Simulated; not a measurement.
# LiBr: energy and pressure over a range of volumes, part 2 of 2

Aim: scale the cell of LiBr up and down at fixed shape and fractional positions, and get the equilibrium volume and bulk modulus with LAPW, PAW and all-electron datasets made for the crystal.

DFT r²SCAN; a Materials Project cell. «Crystal datasets» are all-electron PAW datasets made for this crystal.

### 8 Volume × 1.03, PAW

File input.yaml:

```yaml
crystal:
  lattice:
    - [0.0, 2.7496496655, 2.7496496655]
    - [2.7496496655, 0.0, 2.7496496655]
    - [2.7496496655, 2.7496496655, 0.0]
  atoms:
    - { symbol: Li, position: [0.0, 0.0, 0.0] }
    - { symbol: Br, position: [0.5, 0.5, 0.5] }
kpoints:
  mp_grid: { grid: [10, 10, 10] }
scf:
  occupations: { method: fermi_dirac, width: 0.03 }
hamiltonian:
  xc: r2scan
  pseudopotentials: { kind: paw }
output:
  forces: true
  stress: true
  eigenvalues: true
  efg: { contact_densities: true }
```

Launch:

```sh
$ dft run input.yaml --threads 1 --pin off --max-ram 2048MiB --backend cpu --events-out ev --progress --plain --runs-dir out
```

What it wrote:

```text
Engine: dft
Pseudopotentials: kind: paw
Pseudopotential: Li, paw, valence charge 3, recommended cutoff 500 eV (meta_gga)
Pseudopotential: Br, paw, valence charge 7, recommended cutoff 500 eV (meta_gga)
Functional definition: r2SCAN
  parameter k0 = 0.174
  parameter k1 = 0.065
  parameter a1 = 4.9479
  exchange = r2scan_x(k0 = k0, k1 = k1, a1 = a1)
  correlation = r2scan_c
Crystal: 2 atoms, lattice volume = 41.578 Å³
Basis set: ecut = 500 eV, 1067 PW (Γ), exchange–correlation on 120×120×120 points (64 copies of the dense FFT grid, shifted against one another)
Bands: 9, of which v1, the nominal top of the filled ones, is band 5 counted from 1 (4 counted from 0)
Symmetry: 48 space group operations
Space group: Fm-3m (ITA 225), of the structure as read, at distance tolerance 3.5e-5 Å
k-points: 47 of 1000
Non-local potential: Li, projectors of the file, l = 0: 3, l = 1: 2, l = 2: 1
Non-local potential: Br, projectors of the file, l = 0: 2, l = 1: 2, l = 2: 2
PAW form: soft (Blöchl's): semilocal exchange-correlation on the pseudo side does not see the compensation charge
PAW frozen core: Br, regenerated for the run's functional (the file was generated under x = pbe(κ = 0.804, μ = 0.2195149727645171), c = pbe(β = 0.06672455060314922))
PAW one-centre angular grid: Li, 302 points (default); XC on 327 of its mesh's 2665 points in the sphere
PAW one-centre angular grid: Br, 302 points (default); XC on 160 Gauss nodes
Initial density: superposition of atomic densities (neutral atoms: chi_scale 0, normalization atom), corrected by the library's trained network
Initial wavefunctions: pseudopotential atomic-orbital guess
Functional: x = r2scan, c = r2scan; τ floored in thin density (d = 2e-4 eV/Å³)
SCF iter   1: F=—  HF=-3001.445447 eV  |F-HF|=—  |Δ(HF+E_count)|=         —  Δρ=2.39e-3  dr2=2.99e-3  dr2_τ=2.75e-3  ethr=1.77e-3  ⟨swp⟩=7.6  Hψ=3363  notcnv=0
preconditioner: auto → none  [insulator: Δε(μ)=5.828 eV  Ē_g=13.949 eV  σ=0.030 eV  W_gap=1.00  n_scr=8 (ndim 8)  ℏωp=16.3 eV  f_vac=0.000  D(μ)=0.00/eV (n_scr^D=0)  ε∞_Penn≈2.4]
SCF iter   2: F=—  HF=-3001.463135 eV  |F-HF|=—  |Δ(HF+E_count)|=   1.77e-2  Δρ=1.13e-3  dr2=4.44e-4  dr2_τ=3.17e-5  ethr=2.99e-5  ⟨swp⟩=2.0  Hψ=1180  notcnv=0
SCF iter   3: F=—  HF=-3001.463344 eV  |F-HF|=—  |Δ(HF+E_count)|=   2.10e-4  Δρ=1.92e-4  dr2=1.36e-5  dr2_τ=2.81e-6  ethr=4.44e-6  ⟨swp⟩=3.0  Hψ=834  notcnv=0
SCF iter   4: F=—  HF=-3001.463352 eV  |F-HF|=—  |Δ(HF+E_count)|=   7.74e-6  Δρ=2.28e-5  dr2=1.37e-7  dr2_τ=1.33e-8  ethr=1.36e-7  ⟨swp⟩=2.7  Hψ=704  notcnv=0
iter 5 did not close the SCF: its close was put off for the readings that it lacked (scf_convergence_deferred on its scf_iter line)
SCF iter   5: F=-3001.463352 eV  HF=-3001.463352 eV  |F-HF|=7.30e-9  |Δ(HF+E_count)|=   1.28e-7  Δρ=3.41e-6  dr2=7.90e-9  dr2_τ=4.10e-10  ethr=1.37e-9  ⟨swp⟩=2.0  Hψ=577  notcnv=0
SCF iter   6: F=-3001.463352 eV  HF=-3001.463352 eV  |F-HF|=1.40e-10  |Δ(HF+E_count)|=   9.33e-9  Δρ=1.30e-6  dr2=1.25e-9  dr2_τ=3.61e-11  ethr=7.90e-11  ⟨swp⟩=2.1  Hψ=1399  notcnv=0
SCF 1 converged in 6 iterations: F = -3001.463352 eV  dr2 = 1.25e-9
SCF converged after 6 iterations
Free energy (F): -3001.463352 eV
Harris-Foulkes:  -3001.463352 eV  (|F-HF|=1.40e-10)
Internal energy: -3001.463352 eV  (E = F + TS)
E sigma→0 (E₀):  -3001.463352 eV
Fermi energy:    4.643420 eV
--- Per-component energies (eV) ---
  E_band       = -109.247243
  E_kinetic    = 156.529111
  E_local      = -312.664076  (includes V_loc(G=0)·N_el)
  E_nonlocal   = 36.707706
  E_hartree    = 80.411759
  E_xc         = -262.245093
  E_vxc        = -130.793826  (∫ρ·V_xc dr)
  E_paw        = -2291.970962  (= ΣΔE_a)
  E_vpaw       = -26.571974  (= ΣTr[D̂ρ^β])
  E_aug_tail   = -0.000094  (compensation charges beyond the density's cutoff)
  E_vtau       = 6.722738  (kinetic-family band-sum trace: ∫τ·v_τ [+ j·A + Jᵃ·Aᵃ] dr)
  E_ewald      = -408.073509
  E_core_change = -0.158194  (= ΣΔE_core)
  E_smearing   = -0.000000  (= −TS)
  E_closure    = -0.000000  (closes the sum)
  Σ components = -3001.463352   (vs F -3001.463352, Δ=0.00e0)
--- Forces (eV/Å), atoms counted from 1 ---
  atom   1  Li    -0.00000000     0.00000000     0.00000000
  atom   2  Br     0.00000000    -0.00000000    -0.00000000
  max |Σ_I F_I| component: 1.13e-30 eV/Å
--- Stress (GPa, compression-positive) ---
       -0.286280       0.000000       0.000000
       -0.000000      -0.286280      -0.000000
        0.000000      -0.000000      -0.286280
  P = ⅓ Tr σ = -0.2863 GPa (-2.863 kbar)
--- PAW observables at the nuclei: V_zz in 10²¹ V/m², potentials from the cell's mean, atoms counted from 1 ---
  atom   1  Li V_zz =    -0.000000   η = 0.0000   by run symmetry: forbidden
            electrostatic potential = -166.137182 V   contact ρ = 93.846970 e/Å³
  atom   2  Br V_zz =    -0.000000   η = 0.0000   by run symmetry: forbidden
            electrostatic potential = -4905.437003 V   contact ρ = 292993.842023 e/Å³
--- Band table (eV; the first three rows and the last of 47) ---
  k-point 0: bands = ["-43.9821", "-12.2161", "1.6825", "1.6825", "1.6825", "7.5078", "12.9101", "12.9101", "12.9101"]
  k-point 1: bands = ["-43.9820", "-12.1727", "1.2981", "1.6530", "1.6530", "7.8680", "12.3724", "12.9234", "12.9234"]
  k-point 2: bands = ["-43.9817", "-12.0554", "0.4563", "1.5788", "1.5788", "8.4195", "12.0249", "12.1841", "12.1841"]
  k-point 46: bands = ["-43.9808", "-11.5224", "-0.7238", "-0.1983", "0.5294", "10.0164", "11.1561", "11.7937", "12.6724"]
```

It took 4.2 s on 1 thread of Arm Neoverse V2, shared host.

This run gives: pressure -0.29 GPa; gap on the k mesh 5.83 eV.

### 9 Volume × 1.06, LAPW

File input.yaml:

```yaml
crystal:
  lattice:
    - [0.0, 2.7760902266, 2.7760902266]
    - [2.7760902266, 0.0, 2.7760902266]
    - [2.7760902266, 2.7760902266, 0.0]
  atoms:
    - { symbol: Li, position: [0.0, 0.0, 0.0] }
    - { symbol: Br, position: [0.5, 0.5, 0.5] }
kpoints:
  mp_grid: { grid: [10, 10, 10] }
scf:
  occupations: { method: fermi_dirac, width: 0.03 }
hamiltonian:
  xc: r2scan
  pseudopotentials: { kind: all_electron, lapw: { basis_error: 0.0005 } }
output:
  forces: true
  stress: true
  eigenvalues: true
```

Launch:

```sh
$ dft run input.yaml --threads 1 --pin off --max-ram 2048MiB --backend cpu --events-out ev --progress --plain --runs-dir out
```

What it wrote, cut to the lines that bear on the results:

```text
LAPW: plane waves up to 6.325 Å⁻¹, error target 5.0e-4 eV per atom; small_component_spin mean_spin; Li in spheres of 1.194 Å, 3 of its electrons in bands, Dirac shells []; Br in spheres of 1.582 Å, 25 of its electrons in bands, Dirac shells []
[...]
[... 4 set-up lines as earlier in the session ...]
[...]
Crystal: 2 atoms, lattice volume = 42.789 Å³
Basis set: ecut = 152.41798939253098 eV, 169 PW (Γ), exchange–correlation at level 3
Bands: 18, of which v1, the nominal top of the filled ones, is band 14 counted from 1 (13 counted from 0)
[... 2 set-up lines as earlier in the session ...]
k-points: 47 of 1000
[...]
SCF iter   6: F=-71146.083295 eV  HF=-71146.083295 eV  |F-HF|=9.76e-9  |Δ(HF+E_count)|=   3.99e-6  Δρ=1.61e-6  dr2=1.10e-9  dr2_τ=1.27e-9  ethr=8.33e-10  ⟨swp⟩=3.0  Hψ=2536  notcnv=0
[...]
SCF converged after 6 iterations
Free energy (F): -71146.083295 eV
[...]
E sigma→0 (E₀):  -71146.083295 eV
Fermi energy:    5.753746 eV
[...]
--- Forces (eV/Å), atoms counted from 1 ---
  atom   1  Li    -0.00000000     0.00000000    -0.00000000
  atom   2  Br     0.00000000    -0.00000000     0.00000000
[...]
--- Stress (GPa, compression-positive) ---
       -1.014704      -0.000000       0.000000
       -0.000000      -1.014704      -0.000000
        0.000000      -0.000000      -1.014704
  P = ⅓ Tr σ = -1.0147 GPa (-10.147 kbar)
--- Band table (eV; the first three rows and the last of 47) ---
  k-point 0: bands = ["-232.9494", "-166.3596", "-166.3596", "-166.3596", "-56.7939", "-56.7939", "-56.7917", "-56.7917", "-56.7917", "-42.8612", "-10.9458", "2.8600", "2.8600", "2.8600", "8.5501", "14.0676", "14.0676", "14.0676"]
[...]
```

Wall time 5.9 s (1 thread of Arm Neoverse V2, shared host).

Read from it: pressure -1.01 GPa; gap on the k mesh 5.69 eV.

### 10 Volume × 1.06, PAW

Edit input.yaml of step 9 so:

```diff
@@ -14,3 +14,3 @@
   xc: r2scan
-  pseudopotentials: { kind: all_electron, lapw: { basis_error: 0.0005 } }
+  pseudopotentials: { kind: paw }
 output:
@@ -19 +19,2 @@
   eigenvalues: true
+  efg: { contact_densities: true }
```

Launch:

```sh
$ dft run input.yaml --threads 1 --pin off --max-ram 2048MiB --backend cpu --events-out ev --progress --plain --runs-dir out
```

What it wrote, cut to the lines that bear on the results:

```text
[...]
[... 4 set-up lines as earlier in the session ...]
[...]
Crystal: 2 atoms, lattice volume = 42.789 Å³
Basis set: ecut = 500 eV, 1067 PW (Γ), exchange–correlation on 120×120×120 points (64 copies of the dense FFT grid, shifted against one another)
Bands: 9, of which v1, the nominal top of the filled ones, is band 5 counted from 1 (4 counted from 0)
[... 2 set-up lines as earlier in the session ...]
k-points: 47 of 1000
[...]
SCF iter   1: F=—  HF=-3001.441604 eV  |F-HF|=—  |Δ(HF+E_count)|=         —  Δρ=2.38e-3  dr2=3.10e-3  dr2_τ=2.57e-3  ethr=1.77e-3  ⟨swp⟩=7.5  Hψ=3355  notcnv=0
[...]
E sigma→0 (E₀):  -3001.458406 eV
Fermi energy:    4.329919 eV
[...]
--- Forces (eV/Å), atoms counted from 1 ---
  atom   1  Li    -0.00000000    -0.00000000     0.00000000
  atom   2  Br     0.00000000     0.00000000     0.00000000
[...]
--- Stress (GPa, compression-positive) ---
       -1.002487       0.000000      -0.000000
        0.000000      -1.002487       0.000000
       -0.000000      -0.000000      -1.002487
  P = ⅓ Tr σ = -1.0025 GPa (-10.025 kbar)
--- PAW observables at the nuclei: V_zz in 10²¹ V/m², potentials from the cell's mean, atoms counted from 1 ---
  atom   1  Li V_zz =    -0.000000   η = 0.0000   by run symmetry: forbidden
            electrostatic potential = -165.792198 V   contact ρ = 93.834842 e/Å³
  atom   2  Br V_zz =    -0.000000   η = 0.0000   by run symmetry: forbidden
            electrostatic potential = -4905.169664 V   contact ρ = 292993.999730 e/Å³
--- Band table (eV; the first three rows and the last of 47) ---
  k-point 0: bands = ["-44.2725", "-12.3646", "1.4360", "1.4360", "1.4360", "7.1263", "12.6394", "12.6394", "12.6394"]
[...]
```

Wall time 4.2 s (1 thread of Arm Neoverse V2, shared host).

This run gives: pressure -1.00 GPa; gap on the k mesh 5.69 eV.

### 11 Volume × 1.06, crystal datasets

Edit input.yaml of step 10 so:

```diff
@@ -14,3 +14,3 @@
   xc: r2scan
-  pseudopotentials: { kind: paw }
+  pseudopotentials: { kind: all_electron, datasets: crystal }
 output:
```

Launch:

```sh
$ dft run input.yaml --threads 1 --pin off --max-ram 2048MiB --backend cpu --events-out ev --progress --plain --runs-dir out
```

What it wrote, cut to the lines that bear on the results:

```text
[...]
[... 4 set-up lines as earlier in the session ...]
[...]
Crystal: 2 atoms, lattice volume = 42.789 Å³
Basis set: ecut = 180 eV, 259 PW (Γ), exchange–correlation on 72×72×72 points (27 copies of the dense FFT grid, shifted against one another)
Bands: 8, of which v1, the nominal top of the filled ones, is band 4 counted from 1 (3 counted from 0)
[... 2 set-up lines as earlier in the session ...]
k-points: 47 of 1000
[...]
  The terms above E_closure are by the made datasets' own strengths, without shells solved beside the bands.
--- Forces (eV/Å), atoms counted from 1 ---
  atom   1  Li    -0.00000000    -0.00000000     0.00000000
  atom   2  Br     0.00000000     0.00000000    -0.00000000
[...]
--- Stress (GPa, compression-positive) ---
       -1.015512       0.000000      -0.000000
       -0.000000      -1.015512       0.000000
        0.000000       0.000000      -1.015512
  P = ⅓ Tr σ = -1.0155 GPa (-10.155 kbar)
--- PAW observables at the nuclei: V_zz in 10²¹ V/m², potentials from the cell's mean, atoms counted from 1 ---
  atom   1  Li V_zz =    -0.000000   η = 0.0000   by run symmetry: forbidden
            electrostatic potential = -165.606351 V   contact ρ = 93.834611 e/Å³
  atom   2  Br V_zz =    -0.000000   η = 0.0000   by run symmetry: forbidden
            electrostatic potential = -4905.488117 V   contact ρ = 292858.967077 e/Å³
--- Band table (eV; the first three rows and the last of 47) ---
  k-point 0: bands = ["-10.9460", "2.8600", "2.8600", "2.8600", "8.5499", "14.0668"]
[...]
```

Run time: 4.6 s. Hardware: 1 thread of Arm Neoverse V2, shared host.

This run gives: pressure -1.02 GPa; gap on the k mesh 5.69 eV.

### 12 The equation of state

The rows at scale 1 come from earlier runs of the unscaled cell with the same settings.

| method | volume (Å³/atom) | F above the lowest (meV/atom) | pressure (GPa) | gap on the k mesh (eV) |
| --- | --- | --- | --- | --- |
| LAPW | 18.983 | 11.9 | 2.66 | 6.30 |
| LAPW | 19.578 | 4.2 | 1.52 | 6.13 |
| LAPW | 20.183 | 0.4 | 0.54 | 5.97 |
| LAPW | 20.789 | 0.0 | -0.30 | 5.83 |
| LAPW | 21.394 | 2.5 | -1.01 | 5.69 |
| PAW | 18.983 | 12.1 | 2.68 | 6.30 |
| PAW | 19.578 | 4.4 | 1.54 | 6.13 |
| PAW | 20.183 | 0.5 | 0.55 | 5.97 |
| PAW | 20.789 | 0.0 | -0.29 | 5.83 |
| PAW | 21.394 | 2.5 | -1.00 | 5.69 |
| crystal datasets | 18.983 | – | 2.66 | 6.30 |
| crystal datasets | 20.183 | – | 0.54 | 5.97 |
| crystal datasets | 21.394 | – | -1.02 | 5.69 |

### 13 Results

The summary covers parts 1 to 2.

| quantity | value |
| --- | --- |
| equilibrium volume (LAPW) | 20.561 Å³/atom |
| bulk modulus (LAPW) | 27.9 GPa |
| its pressure derivative (LAPW) | 4.4 |
| equilibrium volume (PAW) | 20.572 Å³/atom |
| bulk modulus (PAW) | 27.9 GPa |
| its pressure derivative (PAW) | 4.4 |

In words: By LAPW, the pressure vanishes at 20.56 Å³/atom (+1.9 % from the starting cell) and the bulk modulus there is 27.9 GPa (Birch-Murnaghan, third order). PAW's volume lies +0.05 % and its modulus less than 0.1 % from LAPW's. The gap goes from 6.30 eV at the smallest volume to 5.69 eV at the largest. No thermal or zero-point expansion is included.

The gaps are Kohn-Sham values of a semilocal functional, not quasiparticle or optical gaps. Such gaps usually fall short of the measured ones.
